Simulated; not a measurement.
**ScAg under compression and expansion**

```xyz
2
Lattice="3.4211 0.0000 0.0000 0.0000 3.4211 0.0000 0.0000 0.0000 3.4211" Properties=species:S:1:pos:R:3 pbc="T T T"
Sc    1.7106    1.7106    1.7106
Ag    0.0000    0.0000    0.0000
```

Structure from Materials Project entry mp-11237 (possibly hypothetical), not relaxed further.

Methods: DFT, PBEsol, all-electron LAPW, scalar-relativistic; DFT, PBEsol, PAW with the program's default frozen-core files, scalar-relativistic.

For LAPW: a Γ-centred 10×10×10 k mesh, Fermi–Dirac smearing of 0.05 eV, basis error target 0.25 meV/atom, no spin polarisation. PAW takes a cutoff of 420 eV at this cell (files made with PBE, cores remade for this functional). The runs share mesh, smearing and spin set-up. Plane-wave (PAW) pressures include the program's estimate of the Pulay term.

The cell above is scaled evenly, with fractional coordinates and shape held.

| V/V(cell) | V (Å³/atom) | P, LAPW (GPa) | P, PAW (GPa) |
| --- | --- | --- | --- |
| 0.9600 | 19.219 | 0.73 | 0.74 |
| 0.9800 | 19.620 | -1.14 | -1.13 |
| 1.0000 | 20.020 | -2.81 | -2.81 |
| 1.0200 | 20.421 | -4.30 | -4.30 |
| 1.0400 | 20.821 | ? | ? |

Problem. Fill in the row V/V(cell) = 1.0400.

Solution. P, LAPW (GPa) = -5.63, P, PAW (GPa) = -5.62.

Problem. What do Birch–Murnaghan fits to the pressures give?

Solution. LAPW: V0 = 19.37 Å³/atom, B0 = 92 GPa, B0′ = 4.6; PAW: V0 = 19.37 Å³/atom, B0 = 92 GPa, B0′ = 4.6.

PAW's V0 lies 0.01 % from the all-electron value and its B0 0.0 %. Symmetry fixes shape and coordinates here, so this is the relaxed modulus.

Run times: 10 timed runs behind this (inputs of 2 atoms) took 4 to 23 s of wall time each (median 14 s), on one thread (processor not recorded). Launch command: `dft run input.yaml --threads 1 --pin off --max-ram 2048MiB --backend cpu --events-out ev --progress --plain --runs-dir out`. The program was a development build.
